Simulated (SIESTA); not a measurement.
Runs of SIESTA 5.4.2 on C. It takes space group P6_3/mmc (No. 194, hexagonal). The conventional cell has a = 2.522 Å, b = 2.522 Å, c = 8.237 Å, α = 90.00°, β = 90.00°, γ = 120.00°. C (site symmetry 3m) has 4 C at 1.54 Å as nearest neighbours. Around C (site symmetry 3m) lie 4 C at 1.54 Å. This is a hexagonal form of diamond, not graphite.

| task | level | potentials or basis | cell | k mesh | optimiser | force tolerance | gap on the mesh (eV) | pressure (GPa) | relaxed volume (Å³/atom) | largest force (eV/Å) |
| --- | --- | --- | --- | --- | --- | --- | --- | --- | --- | --- |
| relaxation of cell and atoms | LDA | PseudoDojo 0.4 standard (LDA files), DZP (energy shift 0.002 Ry) | relaxed | 8 × 8 × 3 | CG | 0.02 eV/Å | (a) | 0.1 | 5.63 | 0.01 |
| band structure | B86bPBE | PseudoDojo 0.4 standard (PBE files), DZP (energy shift 0.002 Ry) | as given | 12 × 12 × 4 | - | - | 4.62 | 12.2 | - | 0.33 |
| relaxation of cell and atoms | PBEJsJrLO | PseudoDojo 0.4 standard (PBE files), DZP (energy shift 0.002 Ry) | relaxed | 8 × 8 × 3 | Broyden | 0.01 eV/Å | 4.57 | 0.0 | 5.77 | - |
| band structure | vdW-DF2 | PseudoDojo 0.4 standard (PBE files), DZP (energy shift 0.002 Ry) | as given | 12 × 12 × 4 | - | - | 5.02 | 30.8 | - | 0.35 |
| band structure | PBE | PseudoDojo 0.4 standard (PBE files), TZ (energy shift 0.002 Ry) | as given | 12 × 12 × 4 | - | - | 5.32 | (b) | - | 0.32 |

Alike in all rows: no spin polarisation; smearing fermi-dirac 0.05 eV; grid cutoff 500 Ry; energy shift 0.002 Ry.

**Question.** Fill in the values left out.

**Answer.** (a) 4.69; (b) 5.5.

Caveats: the basis of atomic orbitals isn't converged, which shifts pressures, moduli and gaps; the potentials were made for another functional, which shifts forces and pressure (some runs); an odd mesh through Γ misses points on the zone boundary, where band edges often lie (some runs); the pressure on the cell as given is tens of GPa (some runs); the basis has no polarisation orbitals (some runs).

Wall time of the runs with 8 atoms in the input: PBE band structure, 73 s; B86bPBE band structure, 2.5 min; vdW-DF2 band structure, 3 min; PBEJsJrLO cell relaxation, 11 min; LDA cell relaxation, 13 min. They ran on one thread of Arm Neoverse V2 or Intel Xeon Platinum 8488C (Sapphire Rapids). Launch command of the longest: `siesta < C.fdf > C.out 2>&1`. This isn't a like-for-like benchmark. The hosts were shared with other jobs, which can slow a run.
